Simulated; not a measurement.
## Reading a calculation: Li3Sb

Computed with an electronic-structure code (plane waves, PAW, 420 eV cutoff): PBE, scalar-relativistic, no spin polarisation, Γ-centred 10×10×10 mesh, 0.05 eV Gaussian smearing. The datasets are the program's generated set soft_2.

The chain of runs began from a cell as deposited in COD, expanded in volume.

The relaxed structure (symmetry read at 0.01 Å). Symmetry: Fm-3m, No. 225, cubic system. The conventional cell has a = 6.550 Å, b = 6.550 Å, c = 6.550 Å, α = 90.00°, β = 90.00°, γ = 90.00°. Around Li (site symmetry m-3m) lie 8 Li at 2.84 Å. Around Li (site symmetry -43m) lie 4 Li at 2.84 Å and 4 Sb at 2.84 Å. Around Sb (site symmetry m-3m) lie 8 Li at 2.84 Å. (Neighbours are counted to 15 % beyond the shortest distance.)

Results at this level of theory:

| Property | Result |
| --- | --- |
| Volume | 17.56 Å³/atom |
| Band gap | 0.71 eV |
| Smallest direct gap | 2.29 eV |
| Bader charges | Li 0.85, 0.83; Sb -2.51 e |
| Formation energy from the elements (0 K, uncorrected) | -0.64 eV/atom |
| Bulk modulus (Birch–Murnaghan) | 32 GPa |
| Pressure derivative B0′ | 3.9 |

Formal charges Li⁺, Sb³⁻ balance and leave closed shells on every ion, so a band insulator is expected, and the gap is 0.71 eV.

Question: What kind of gap is it?

Answer: It is indirect: 0.71 eV, against 2.29 eV for the smallest direct gap. Within 0.6 eV of the edges the projected states are 98 % Sb 5p at the top of the valence band and 87 % Li 2s at the bottom of the conduction band. Crossing the gap moves an electron from the anion's filled p shell to the metal's empty orbitals, as in polar semiconductors.

Bader charges against formal ones: Li +0.84 (+1), Sb −2.51 (−3). The cations give up 84 % of the formal charge; Bader charges stay under formal ones because the anions' density reaches into the cations' basins, though a share this high marks a strongly ionic bond.

Question: How stiff is it, in energy terms?

Answer: B0·V0 = 32.4 GPa × 17.56 Å³ = 3.56 eV/atom sets the scale: near the minimum ΔE ≈ ½ B0 V0 x², with x = V/V0 − 1, and a pressure of 0.3 GPa squeezes the volume by about 1 %. At the ends of the curve: x = −4.0 % predicts 2.8 meV/atom and the run gives 3.0; x = +4.0 % predicts 2.8 meV/atom and the run gives 2.7. The curve is steeper than the parabola on the compressed side and flatter on the expanded side: the bulk modulus rises with pressure.

Semilocal functionals underestimate band gaps, commonly by a third or more. These numbers lack spin–orbit coupling.

Run times: 5 of the runs behind this (PBE single point; inputs of 4 atoms) took 0.91 to 9.2 s of wall time each (median 1 s), on 4 threads of Arm Neoverse V2. Launch command: `dft run input.yaml --threads 4 --pin off --max-ram 7168MiB --backend cpu --events-out ev --progress --plain --runs-dir out`. The hosts were shared, and the program was a development build.
